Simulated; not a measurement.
## V3Sn, single point

System: V3Sn, a measured crystal structure (space group Pm-3n); the cell holds 8 atoms. Source: COD entry 1540888; the sample's temperature and pressure aren't taken into account, and it need not be the stable phase.

The calculation used DFT, PBE, PAW, plane waves, scalar-relativistic.

Input:

```yaml
crystal:
  lattice:
    - [4.931, 0.0, 0.0]
    - [0.0, 4.931, 0.0]
    - [0.0, 0.0, 4.931]
  atoms:
    - { symbol: Sn, position: [0.0, 0.0, 0.0] }
    - { symbol: Sn, position: [0.5, 0.5, 0.5] }
    - { symbol: V, position: [0.25, 0.0, 0.5], spin: 2.0 }
    - { symbol: V, position: [0.5, 0.75, 0.0], spin: 2.0 }
    - { symbol: V, position: [0.75, 0.0, 0.5], spin: 2.0 }
    - { symbol: V, position: [0.5, 0.25, 0.0], spin: 2.0 }
    - { symbol: V, position: [0.0, 0.5, 0.75], spin: 2.0 }
    - { symbol: V, position: [0.0, 0.5, 0.25], spin: 2.0 }
magnetization:
  spin_polarized: true
hamiltonian:
  xc: pbe
  pseudopotentials: { kind: paw }
basis:
  ecutwfc: 420
kpoints:
  mp_grid: { grid: [5, 5, 5] }
scf:
  occupations: { method: fermi_dirac, width: 0.1 }
  lower_state_search: "off"
  algorithm: density_mixing
  mixing: { spin_hold: "off" }
output:
  forces: true
  stress: true
```

Program output, abridged:

```
Pseudopotentials: kind: paw
Pseudopotential: Sn, paw, valence charge 14, recommended cutoff 420 eV (normal), Sn.paw
Pseudopotential: V, paw, valence charge 13, recommended cutoff 420 eV (normal), V.paw
Functional definition: PBE
Crystal: 8 atoms, lattice volume = 119.896 Å³
Basis set: ecut = 420 eV, 2325 PW (Γ), exchange–correlation on 72×72×72 points (8 copies of the dense FFT grid, shifted against one another)
Bands: 71, of which v1, the nominal top of the filled ones, is band 53 counted from 1 (52 counted from 0)
Symmetry: 48 space group operations
Space group: Pm-3n (ITA 223), of the structure as read, at distance tolerance 4.9e-5 Å
Magnetic group: BNS 223.104 (UNI 1606), of the structure as read, at distance tolerance 4.9e-5 Å
k-points: 10 of 125
Non-local potential: Sn, projectors of the file, l = 0: 2, l = 1: 2, l = 2: 2, l = 3: 2
Non-local potential: V, projectors of the file, l = 0: 3, l = 1: 2, l = 2: 3, l = 3: 1
Initial density: superposition of atomic densities (chi_scale 0.1, normalization cell)
Starting moments: Σ|m| = 12 μB on 6 of 8 sites
Initial wavefunctions: pseudopotential atomic-orbital guess
Functional: x = pbe(κ = 0.804, μ = 0.2195149727645171), c = pbe(β = 0.06672455060314922)
SCF iter   1: F=—  HF=-29521.960960 eV  |F-HF|=—  |Δ(HF+E_count)|=         —  Δρ=1.04e-1 (↑1.04e-1 ↓7.20e-2)  dr2=3.46e0  dr2_m=8.05e0  M=5.159 μB ∫|m|=5.356 μB  β_m=0.30  ethr=3.10e-3  ⟨swp⟩=5.7  Hψ=4966  notcnv=0
preconditioner: auto → Kerker (q_TF=auto, 2.673 Å⁻¹)  [metal: Δε(μ)=0.005 eV  Ē_g=10.549 eV  σ=0.100 eV  W_gap=0.01  n_scr=32 (ndim 8)  ℏωp=25.8 eV  f_vac=0.000  D(μ)=10.34/eV (n_scr^D=122)]
spin=Collinear: Kerker preconditioning applied to the charge; magnetization (m = ρ↑ − ρ↓) channel mixes plain (no charge-response kernel on spin).
SCF iter   2: F=—  HF=-29522.296244 eV  |F-HF|=—  |Δ(HF+E_count)|=   3.35e-1  Δρ=7.63e-2 (↑7.63e-2 ↓6.13e-2)  dr2=1.70e0  dr2_m=4.91e0  M=4.469 μB ∫|m|=4.665 μB  β_m=0.65  ethr=3.10e-3  ⟨swp⟩=2.0  Hψ=1962  notcnv=0  defer=22
SCF iter   3: F=—  HF=-29523.483752 eV  |F-HF|=—  |Δ(HF+E_count)|=    1.19e0  Δρ=1.86e-2 (↑1.86e-2 ↓1.16e-2)  dr2=1.07e-1  dr2_m=2.35e-1  M=1.837 μB ∫|m|=1.958 μB  β_m=0.68  ethr=1.60e-3  ⟨swp⟩=2.8  Hψ=2616  notcnv=0  defer=22
SCF iter   4: F=—  HF=-29523.542751 eV  |F-HF|=—  |Δ(HF+E_count)|=   5.90e-2  Δρ=5.13e-3 (↑3.09e-3 ↓5.13e-3)  dr2=1.24e-2  dr2_m=1.69e-2  M=0.991 μB ∫|m|=1.057 μB  β_m=0.83  ethr=1.01e-4  ⟨swp⟩=2.2  Hψ=2897  notcnv=0  defer=10
SCF iter   5: F=—  HF=-29523.566489 eV  |F-HF|=—  |Δ(HF+E_count)|=   2.37e-2  Δρ=2.41e-3 (↑2.41e-3 ↓1.18e-3)  dr2=3.99e-3  dr2_m=2.90e-3  M=0.479 μB ∫|m|=0.503 μB  β_m=0.91  ethr=1.17e-5  ⟨swp⟩=2.8  Hψ=2727  notcnv=0  defer=4
SCF iter   6: F=—  HF=-29523.570636 eV  |F-HF|=—  |Δ(HF+E_count)|=   4.15e-3  Δρ=1.04e-3 (↑1.04e-3 ↓7.51e-4)  dr2=4.76e-4  dr2_m=8.31e-4  M=0.236 μB ∫|m|=0.245 μB  β_m=0.96  ethr=3.76e-6  ⟨swp⟩=2.0  Hψ=1932  notcnv=0  defer=4
SCF iter   7: F=—  HF=-29523.571752 eV  |F-HF|=—  |Δ(HF+E_count)|=   1.12e-3  Δρ=3.31e-4 (↑2.00e-4 ↓3.31e-4)  dr2=1.61e-4  dr2_m=4.33e-5  M=0.051 μB ∫|m|=0.053 μB  β_m=0.98  ethr=4.49e-7  ⟨swp⟩=2.5  Hψ=2614  notcnv=0  defer=4
SCF iter   8: F=—  HF=-29523.571758 eV  |F-HF|=—  |Δ(HF+E_count)|=   5.56e-6  Δρ=7.41e-5 (↑7.41e-5 ↓4.29e-5)  dr2=9.87e-6  dr2_m=1.34e-6  M=-0.006 μB ∫|m|=0.007 μB  β_m=0.97  ethr=1.52e-7  ⟨swp⟩=2.0  Hψ=2045  notcnv=0  defer=4
SCF iter   9: F=—  HF=-29523.571752 eV  |F-HF|=—  |Δ(HF+E_count)|=   5.51e-6  Δρ=4.02e-5 (↑1.48e-5 ↓4.02e-5)  dr2=2.04e-6  dr2_m=5.25e-7  M=-0.006 μB ∫|m|=0.006 μB  β_m=0.98  ethr=9.31e-9  ⟨swp⟩=2.0  Hψ=2444  notcnv=0  defer=4
iter 10 did not close the SCF: its close was put off for a magnetic moment that had not settled (scf_convergence_deferred on its scf_iter line)
SCF iter  10: F=-29523.571753 eV  HF=-29523.571753 eV  |F-HF|=8.67e-9  |Δ(HF+E_count)|=   4.11e-7  Δρ=2.81e-6 (↑2.81e-6 ↓2.26e-6)  dr2=1.94e-8  dr2_m=2.24e-9  M=-0.000 μB ∫|m|=0.000 μB  β_m=0.99  ethr=9.43e-11  ⟨swp⟩=2.8  Hψ=4668  notcnv=0
iter 11 did not close the SCF: its close was put off for a magnetic moment that had not settled (scf_convergence_deferred on its scf_iter line)
SCF iter  11: F=-29523.571753 eV  HF=-29523.571753 eV  |F-HF|=4.45e-9  |Δ(HF+E_count)|=   4.85e-9  Δρ=1.97e-6 (↑6.90e-7 ↓1.97e-6)  dr2=5.76e-9  dr2_m=8.80e-10  M=0.000 μB ∫|m|=0.000 μB  β_m=1.00  ethr=1.83e-11  ⟨swp⟩=1.1  Hψ=4007  notcnv=0
SCF iter  12: F=-29523.571753 eV  HF=-29523.571753 eV  |F-HF|=3.27e-11  |Δ(HF+E_count)|=  1.75e-10  Δρ=3.51e-7 (↑1.99e-7 ↓3.51e-7)  dr2=5.82e-11  dr2_m=7.51e-11  M=0.000 μB ∫|m|=0.000 μB  ethr=5.43e-12  ⟨swp⟩=1.0  Hψ=3677  notcnv=0
WARN: the starting moments were not kept: the SCF closed with an absolute magnetisation of 4.8e-5 μB, where they sum to 12 μB in size (6 sites). That is at most 0.1 of that sum. Measured as dr2_m measures the in/out step, that magnetisation stands 2.5e-10 eV from none, at or under the dr2_threshold of 1.0e-7 eV: it is no larger than a step whose dr2_m would equal this threshold. The system may hold no moment; this SCF shows only that its start led to no more than that. [...]
SCF 1 converged in 12 iterations: F = -29523.571753 eV  dr2 = 5.82e-11
  greatest PAW one-centre occupation: 1.000 electrons in one spin orbital (limit 2), on the V atom at site 7 (counted from 0), in its partial waves of l = 0
SCF converged after 12 iterations
Magnetization: 0.0000 μB (53.0000 up, 53.0000 down)
Absolute magnetization: 0.0000 μB (∫|ρ↑−ρ↓|, with the PAW one-centre terms)
Spin contamination: 0.0000 ħ² per cell (⟨S²⟩ above its minimum at these occupations)
Per-site moments (μB) at R_I (Å): [(-5.6947e-7, 1.1370), (-5.6947e-7, 1.1370), (6.4456e-6, 1.0170), (6.4456e-6, 1.0170), (6.4456e-6, 1.0170), (6.4456e-6, 1.0170), (6.4456e-6, 1.0170), (6.4456e-6, 1.0170)]
Free energy (F): -29523.571753 eV
Harris-Foulkes:  -29523.571753 eV  (|F-HF|=3.27e-11)
Internal energy: -29523.207235 eV  (E = F + TS)
E sigma→0 (E₀):  -29523.389494 eV
Entropy (-TS):   -0.364518 eV (-45.565 meV/atom)
Fermi energy:    16.379418 eV
--- Per-component energies (eV) ---
  E_band       = -895.048498
  E_kinetic    = 2400.741056
  E_local      = -6650.993893  (includes V_loc(G=0)·N_el)
  E_nonlocal   = -333.172492
  E_hartree    = 3394.658828
  E_xc         = -1549.610461
  E_vxc        = -1187.763800  (∫ρ·V_xc dr)
  E_paw        = -14959.187965  (= ΣΔE_a)
  E_vpaw       = -1913.177851  (= ΣTr[D̂ρ^β])
  E_aug_tail   = 0.001565  (compensation charges beyond the density's cutoff)
  E_ewald      = -11825.643873
  E_smearing   = -0.364518  (= −TS)
  E_closure    = 0.000000  (closes the sum)
  Σ components = -29523.571753   (vs F -29523.571753, Δ=0.00e0)
--- Forces (eV/Å), atoms counted from 1 ---
  atom   1  Sn     0.00000000     0.00000000     0.00000000
  atom   2  Sn     0.00000000    -0.00000000     0.00000000
  atom   3  V      0.00000000    -0.00000000     0.00000000
  atom   4  V      0.00000000     0.00000000    -0.00000000
  atom   5  V      0.00000000     0.00000000     0.00000000
  atom   6  V     -0.00000000    -0.00000000     0.00000000
  atom   7  V      0.00000000     0.00000000    -0.00000000
  atom   8  V     -0.00000000    -0.00000000     0.00000000
  max |Σ_I F_I| component: 1.39e-17 eV/Å
--- Stress (GPa, compression-positive) ---
        3.356872      -0.000000       0.000000
       -0.000000       3.356872       0.000000
        0.000000       0.000000       3.356872
  P = ⅓ Tr σ = 3.3569 GPa (33.569 kbar)
```

The program warns that the starting moments weren't kept.

The run took 9.1 s on 2 threads of Arm Neoverse V1, with other jobs on the host, peak memory 0.5 GiB.
